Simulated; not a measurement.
MnO: the effect of functional

The system is MnO.

```xyz
2
Lattice="0.0000 2.2675 2.2675 2.2675 0.0000 2.2675 2.2675 2.2675 0.0000" Properties=species:S:1:pos:R:3 pbc="T T T"
Mn    0.0000    0.0000    0.0000
O     2.2675    2.2675    2.2675
```

The cell is a database's computed one.

The cell isn't the ideal one: volume scaled by 1.06.

Alike in all runs:

- Program: an electronic-structure code
- Task: single point
- Potentials or basis: all-electron LAPW, scalar-relativistic
- Basis error allowed: 0.001 eV/atom
- k mesh: 10 × 10 × 10
- Occupations: fermi-dirac, width 0.05 eV
- Spin: collinear spin, ferromagnetic start
- Starting moments: [4.0, 0.0] μB

| functional | cutoff | pressure (GPa) | moment (μB) |
| --- | --- | --- | --- |
| LDA | 310 eV (chosen from the basis error) | -19.7 | 4.79 |
| PBEsol | 310 eV (chosen from the basis error) | -12.7 | 4.86 |
| r2SCAN | 311 eV (chosen from the basis error) | ? | ? |

Q: What does the run with functional r2SCAN give?

A: Pressure -8.5 GPa; moment 5.00 μB.

Caveats: a cell with one magnetic atom can't hold antiferromagnetic order, which such compounds often take.

Runs at the PBE level aren't shown here.

Wall times with 2 atoms in the input: LDA single point, 8.3 s; PBEsol single point, 8.3 s; r2SCAN single point, 15 s. They ran on 2 threads of Intel Xeon at 2.6 GHz (Ice Lake). This isn't a like-for-like benchmark. The hosts were shared with other jobs. The program was a development build.
